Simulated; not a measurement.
**Ta₂C films: biaxial stress and wafer bow**

Plane-wave DFT, PBE, scalar-relativistic PAW potentials, cutoff 420 eV, no spin-orbit coupling; no spin polarisation. Ta₂C in space group P-3m1, strained equally along a and b of the conventional cell, with c and the atoms relaxed within the symmetry (a film with c along the normal). Stress is the in-plane mean, tension positive.

```tsv
strain (%)	stress (GPa)	E − E(0) (meV/atom)
-3.0	-18.67	46.5
-2.0	-11.95	20.2
-1.0	?	4.9
+0.0	-0.02	0.0
+1.0	5.29	4.8
+2.0	10.09	18.4
+3.0	14.47	40.0
```

Question: Fit the stress, get the biaxial modulus and predict the missing row.

Answer: A parabola through the given rows is σ = -0.01 + 5.520 ε -0.2323 ε² GPa (ε in %), so M = dσ/dε = 552 GPa at zero. It predicts -5.76 GPa at -1.0 %; the run gave -5.75 GPa. The miss is 0.01 GPa, so the fit holds. The negative square term means that the film is stiffer in compression than in tension. The energies check it: E/V = Mε² at small strain, and a cubic fit with V = 13.96 Å³/atom gives M = 552 GPa, in agreement.

Question: How much does a 100 nm film at +0.5 % strain bow a 300 mm Si(001) wafer 775 μm thick?

Answer: The fit, without its small constant, gives σ = 2.70 GPa. Stoney's formula, κ = 6σt_f/(M_s t_s²) with M_s = 180.5 GPa for Si(001) (literature), gives |κ| = 14.94×10⁻³ m⁻¹ and a bow κr²/2 = 168.1 μm at r = 150 mm, with the film side concave (tension pulls the edges up). This assumes a single-crystal or fully textured, unrelaxed film at 0 K.

The cell has no gap in any row, so the stresses hang on mesh and smearing.

Cost: about 3.4 core-minutes for the runs cited.

Ta₂C resists in-plane strain strongly, with a biaxial modulus of 552 GPa against 180.5 GPa for the silicon beneath it. The likely origin is the mix of directional Ta 5d–C 2p bonds and metallic Ta–Ta d bonding, both of which an in-plane stretch must deform even though the c axis is free to respond. The asymmetry is ordinary anharmonicity: short-range repulsion steepens as the atoms are pushed together, while bonding overlap weakens as they are drawn apart. The energies show it too, costing more in compression than in tension at every matched pair of strains, most clearly 46.5 against 40.0 meV/atom at the largest.

In the wafer estimate, the film's stiffness matters only through the stress it produces at a given strain; the substrate's stiffness and thickness then set the curvature. A stiff carbide therefore turns even a modest mismatch into appreciable bow. The strain itself is an input here, so the result gives the bow for an assumed mismatch, not the one that deposition and cooling would leave.
